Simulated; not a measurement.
Theory: DFT PBE, scalar-relativistic, plane waves, PAW. Settings: cutoff 420 eV, Γ-centred meshes spaced at most about 0.3 Å⁻¹ (2π included), Gaussian smearing. Spin is collinear.

These are static total energies at zero pressure.

Compare these two cells of CrF3, each relaxed at this level.

1. (opposed moments near 2.3 μB on the magnetic atoms; signs in the order of the file + − 0 0 0 0 0 0)

```xyz
8
Lattice="3.8452 0.0000 0.0000 0.0000 3.8452 0.0000 0.0000 0.0000 7.6507" Properties=species:S:1:pos:R:3 pbc="T T T"
Cr    1.9226    1.9226    3.8254
Cr    1.9226    1.9226    0.0000
F     0.0000    1.9226    0.0000
F     0.0000    1.9226    3.8254
F     1.9226    1.9226    5.7380
F     1.9226    1.9226    1.9127
F     1.9226    0.0000    3.8254
F     1.9226    0.0000    0.0000
```

2. (parallel moments up to 2.4 μB)

```xyz
4
Lattice="3.8431 0.0000 0.0000 0.0000 3.8431 0.0000 0.0000 0.0000 3.8431" Properties=species:S:1:pos:R:3 pbc="T T T"
Cr    0.0000    0.0000    0.0000
F     1.9216    0.0000    0.0000
F     0.0000    1.9216    0.0000
F     0.0000    0.0000    1.9216
```

Task: Which magnetic state is lower, and by how much?

Result: Cell 1 is lower, by 9 meV/atom. The two are one arrangement of atoms in two magnetic states, so this is the energy between those states, with the strain that each brings. Cell 1 has space group P4/mmm (No. 123), 14.1 Å³/atom and a gap of 0.40 eV on its mesh; cell 2 has the ReO3 type, space group Pm-3m (No. 221), 14.2 Å³/atom and a gap of 0.40 eV. In cell 1, Cr has 6 F at 1.91–1.92 Å; around F on a site of symmetry mmm lie 2 Cr at 1.92 Å; F on a site of symmetry 4/mmm has 2 Cr at 1.91 Å. In cell 2, around Cr lie 6 F at 1.92 Å; F has 2 Cr at 1.92 Å. Origin: cell 1, invented, then shaken at random and relaxed again; cell 2, invented. The lowest form computed isn't among them: it has the AlF3 type, space group R-3c (No. 167), 12.5 Å³/atom, is reached from a Materials Project cell and lies 37 meV/atom below the best shown.

Kohn–Sham gaps at this level usually fall short of measured ones. No Hubbard U is applied to the 3d shell of Cr. Another magnetic order may lie lower. Cells relaxed within their symmetry can be saddle points.
